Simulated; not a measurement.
# BW2: relaxation of cell and atoms with PBEsol+D3(BJ)-ATM

Crystal: BW2.

```
W B
1.0
    -2.78400    2.78400    2.37200
     2.78400   -2.78400    2.37200
     2.78400    2.78400   -2.37200
W B
4 2
Direct
  0.83080 0.66920 0.50000
  0.33080 0.83080 0.16160
  0.16920 0.33080 0.50000
  0.66920 0.16920 0.83840
  0.75000 0.75000 0.00000
  0.25000 0.25000 0.00000
```

```yaml
Program: an electronic-structure code
Task: relaxation of cell and atoms
Functional: PBEsol
Dispersion: D3(BJ)-ATM
Potentials_or_basis: built-in PAW
Cutoff: "420 eV (not typed: the program's choice for these potentials)"
k_mesh: 7 × 7 × 7
Occupations: fermi-dirac, width 0.05 eV
Spin: no spin polarisation
```

```json
{
 "Relaxed volume": "11.93 Å³/atom",
 "Relaxed cell": "a = 4.553 Å, b = 4.553 Å, c = 4.553 Å, α = 105.58°, β = 105.58°, γ = 117.57°",
 "Space group after relaxing (to 0.05 Å)": "I4/mcm (No. 140)",
 "Energy gained by relaxing": "10.2 meV/atom",
 "Ionic steps": "4",
 "Pressure after relaxing": "0.0 GPa",
 "Largest force after relaxing": "0.004 eV/Å",
 "Band gap on the k mesh": "none (metal or under the smearing width)"
}
```

Forces in eV/Å, atoms in the order of the input:
```
W    0.003 -0.003  0.000
W   -0.003 -0.003  0.000
W   -0.003  0.003  0.000
W    0.003  0.003  0.000
B    0.000  0.000  0.000
B    0.000  0.000  0.000
```

Step by step:
```tsv
step	energy change (eV)	largest force (eV/Å)	volume (Å³)
1	0.0000	0.1077	73.54
2	-0.0620	0.0065	71.69
3	-0.0623	0.0040	71.57
4	-0.0610	0.0039	71.57
```

Final structure:
```
CELL_PARAMETERS angstrom
-2.75360 2.75360 2.35962
2.75360 -2.75360 2.35962
2.75360 2.75360 -2.35962
ATOMIC_POSITIONS crystal
W 0.83040 0.66960 0.50000
W 0.33040 0.83040 0.16080
W 0.16960 0.33040 0.50000
W 0.66960 0.16960 0.83920
B 0.75000 0.75000 0.00000
B 0.25000 0.25000 0.00000
```

Levels at points of the mesh, in eV from the Fermi level:
| k point | band 29 | band 30 | band 31 | band 32 | band 33 | band 34 |
| --- | --- | --- | --- | --- | --- | --- |
| (0.00, 0.00, 0.00) | -1.60 | -1.18 | 0.01 | 0.81 | 0.81 | 1.46 |

Run time: 22 s on 2 threads of Arm Neoverse V1, with other jobs on the host, peak memory 0.41 GiB.

Caveat: the plane-wave basis is chosen anew once the cell has moved, so the energies of steps on either side of that aren't comparable; pairwise dispersion overbinds metals, which lowers pressure and volume; the PAW data sets come from PBE, with cores solved anew for the run's functional, which leaves a small shift of forces and pressure. The run has no spin-orbit coupling, so splittings on W are missing.
